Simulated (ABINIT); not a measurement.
Write the native input for ABINIT 10.8.3 (patched build) that does the following.

```
Task                                            : band structure
Functional                                      : AM05
Potentials or basis                             : JTH PAW PBE v2.0
Cutoff                                          : 408 eV
k mesh                                          : 8 × 8 × 8
Occupations                                     : fermi-dirac, width 0.05 eV
Spin                                            : no spin polarisation
Fine-grid cutoff                                : 816.342 eV
Exchange and correlation inside the PAW spheres : full angular mesh (pawxcdev 0, this build's default; the released program takes 1)
```

YSb:

```
Sb Y
1.0
     0.00000    3.09500    3.09500
     3.09500    0.00000    3.09500
     3.09500    3.09500    0.00000
Sb Y
1 1
Direct
  0.00000 0.00000 0.00000
  0.50000 0.50000 0.50000
```

One way to write it, as run:

run.abi

```
ndtset 2

pp_dirpath "./"
pseudos "Sb.GGA_PBE-JTH.xml, Y.GGA_PBE-JTH.xml"

acell 3*1.0 Angstrom
rprim
     0.0000000000     3.0950000000     3.0950000000
     3.0950000000     0.0000000000     3.0950000000
     3.0950000000     3.0950000000     0.0000000000
ntypat 2
znucl 51 39
natom 2
typat 1 2
xred
     0.0000000000     0.0000000000     0.0000000000
     0.5000000000     0.5000000000     0.5000000000

ecut 15.0
pawecutdg 30.0

ixc -120135

occopt 3
tsmear 0.05 eV

nstep 100

iomode 3
prtwf 0
prteig 0
prtebands 0
enunit 1
prtden1 1

kptopt1 1
ngkpt1 8 8 8
nshiftk1 1
shiftk1 0.0 0.0 0.0
nband1 17
tolvrs1 1.0e-9

iscf2 -2
getden2 1
nband2 21
nbdbuf2 2
tolwfr2 1.0e-12
kptopt2 -9
ndivsm2 8
prteig2 1
prtvol2 -3
kptbounds2
     0.0000000000     0.0000000000     0.0000000000
     0.5000000000     0.0000000000     0.5000000000
     0.5000000000     0.2500000000     0.7500000000
     0.3750000000     0.3750000000     0.7500000000
     0.0000000000     0.0000000000     0.0000000000
     0.5000000000     0.5000000000     0.5000000000
     0.6250000000     0.2500000000     0.6250000000
     0.5000000000     0.2500000000     0.7500000000
     0.5000000000     0.5000000000     0.5000000000
     0.3750000000     0.3750000000     0.7500000000
```

Potentials or basis: JTH PAW PBE v2.0.

Run with:

```bash
$ abinit run.abi > log 2>&1
```

Results of the run:

```
Band gap on the k mesh                                : none (metal or under the smearing width)
Valence electrons inside the program's atomic spheres : Sb 12.60; Y 8.02
```

Caveat: spin-orbit coupling is left out, which moves the levels of the heavy elements.

Wall time 89 s on 1 thread of Arm Neoverse V1 (shared host), peak memory 0.15 GiB.
